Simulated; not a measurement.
**Te: the effect of functional**

Te:

```
CELL_PARAMETERS angstrom
4.48350 0.00000 0.00000
-2.24175 3.88282 0.00000
0.00000 0.00000 5.96323
ATOMIC_POSITIONS crystal
Te 0.73100 0.73100 0.00000
Te 0.00000 0.26900 0.66667
Te 0.26900 0.00000 0.33333
```

The cell isn't the ideal one: volume scaled by 1.02.

Alike in all runs:

```yaml
Program: an electronic-structure code
Task: single point
Potentials_or_basis: all-electron LAPW, scalar-relativistic
Basis_error_allowed: 0.002 eV/atom
k_mesh: 7 × 7 × 5
Occupations: fermi-dirac, width 0.05 eV
Spin: no spin polarisation
```

Task: One run gave: gap on the mesh 0.78 eV; pressure -0.1 GPa. Which functional did it use?
A. r2SCAN
B. PBEsol
C. LDA

Result: A.

```tsv
functional	cutoff	gap on the mesh (eV)	pressure (GPa)
LDA	212 eV (chosen from the basis error)	0.59	-2.8
PBEsol	212 eV (chosen from the basis error)	0.60	-1.8
r2SCAN	211 eV (chosen from the basis error)	0.78	-0.1
```

Caveats: spin-orbit coupling is left out, which moves the levels of the heavy elements; an odd mesh through Γ misses points on the zone boundary, where band edges often lie.

Wall time of the runs with 3 atoms in the input: LDA single point, 19 s; PBEsol single point, 22 s; r2SCAN single point, 31 s. They ran on 2 threads of AMD EPYC 7R43 (Zen 3). This isn't a like-for-like benchmark. The hosts were shared with other jobs. The program was a development build.
